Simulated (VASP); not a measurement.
# Spontaneous polarisation by Berry phases: which k mesh is enough?

VASP 6.6.1, spontaneous polarisation by Berry phases. Wanted: polarisation against the centrosymmetric parent within 0.01 C/m²; energy over the polar cell at the parent within 0.002 eV/atom.

For each material the setting was tightened step by step while the others stayed fixed. A value counts as enough if it and every tighter one keep the quantity within half of the tolerance of the tightest run.

| Material | Functional | Polarisation against the centrosymmetric parent: mesh (spacing, 1/Å) | Energy over the polar cell at the parent: mesh (spacing, 1/Å) |
|---|---|---|---|
| BaTiO₃ (P4mm) | PBE | 6 × 6 × 6 (0.26) | 6 × 6 × 6 (0.26) |
| BaTiO₃ (R3m) | LDA | 4 × 4 × 4 (0.40) | 6 × 6 × 6 (0.26) |
| GaN (P6_3mc) | PBE | ≤ 4 × 4 × 2 (≥ 0.60) | 4 × 4 × 4 (0.56) |
| SiC (P6_3mc) | PBE | ≤ 4 × 4 × 2 (≥ 0.62) | 8 × 8 × 4 (0.31) |
| AlN (P6_3mc) | PBEsol | ≤ 4 × 4 × 2 (≥ 0.63) | 6 × 6 × 4 (0.39) |
| AlN (P6_3mc) | PBE | ≤ 4 × 4 × 2 (≥ 0.63) | 6 × 6 × 4 (0.39) |

A ≤ means that even the loosest run tried was enough; a > means that the value before the tightest run was still off, so the need isn't settled.

The spacing is the largest over the three reciprocal axes, with the factor 2π.

In 5 of the 6 series the energy over the polar cell at the parent asks for a tighter value than the polarisation against the centrosymmetric parent, and in 1 both need the same.

Wall time of the runs: PBEsol relaxation (4 atoms), 16 min; LDA relaxation (5 atoms), 16 min; PBE relaxation (4 runs, 4 to 5 atoms), 16 to 60 min each. They ran on 4 MPI ranks of various AMD EPYC and Intel Xeon processors. This isn't a like-for-like benchmark. The hosts were shared with other jobs.
